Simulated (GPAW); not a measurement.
TePd:

```
CELL_PARAMETERS angstrom
4.15210 0.00000 0.00000
-2.07605 3.59582 0.00000
0.00000 0.00000 5.67190
ATOMIC_POSITIONS crystal
Te 0.66667 0.33333 0.75000
Te 0.33333 0.66667 0.25000
Pd 0.00000 0.00000 0.50000
Pd 0.00000 0.00000 0.00000
```

* Program: GPAW 26.7.0
* Task: relaxation of cell and atoms
* Functional: PBEsol
* Dispersion: D3(BJ)
* Potentials or basis: PAW data sets generated in the run's folder for this functional
* Cutoff: 600 eV
* Basis: pw
* k mesh: 5 × 5 × 3
* Occupations: fermi-dirac, width 0.05 eV
* Spin: no spin polarisation

At the start: pressure -5.4 GPa; volume 21.17 Å³/atom.

Q: How do energy, volume and symmetry change on relaxing?

A: Over 7 steps the energy falls by 17.6 meV/atom and the volume is 20.22 Å³/atom (-4.5 %); space group P6_3/mmc (No. 194, to 0.05 Å).

Step by step:
| step | energy change (eV) | largest force (eV/Å) | pressure (GPa) | volume (Å³) |
| --- | --- | --- | --- | --- |
| 1 | 0.0000 | 0.0000 | -5.38 | 84.68 |
| 2 | -0.0203 | 0.0000 | -4.59 | 84.04 |
| 3 | -0.0690 | 0.0000 | 0.44 | 80.57 |
| 4 | -0.0694 | 0.0000 | 0.01 | 80.83 |
| 5 | -0.0695 | 0.0000 | -0.02 | 80.85 |
| 6 | -0.0703 | 0.0000 | -0.16 | 80.93 |
| 7 | -0.0704 | 0.0000 | -0.07 | 80.87 |

Final structure:
```xyz
4
Lattice="4.1043 0.0000 0.0000 -2.0521 3.5544 0.0000 0.0000 0.0000 5.5435" Properties=species:S:1:pos:R:3 pbc="T T T"
Te    2.0521    1.1848    4.1576
Te    0.0000    2.3696    1.3859
Pd    0.0000    0.0000    2.7717
Pd    0.0000    0.0000    0.0000
```

Caveat: the k mesh is coarse (spacing up to 0.37 Å⁻¹), so the values aren't converged; the real-space grid changes only in steps as the cell moves; pairwise dispersion overbinds metals, which lowers pressure and volume.

Run time: the PBEsol+D3(BJ) cell relaxation behind this (4 atoms in its input) needed 6.4 min on one thread of Intel Xeon at 2.5 GHz (Skylake/Cascade Lake). The host was shared, so the time is rough.
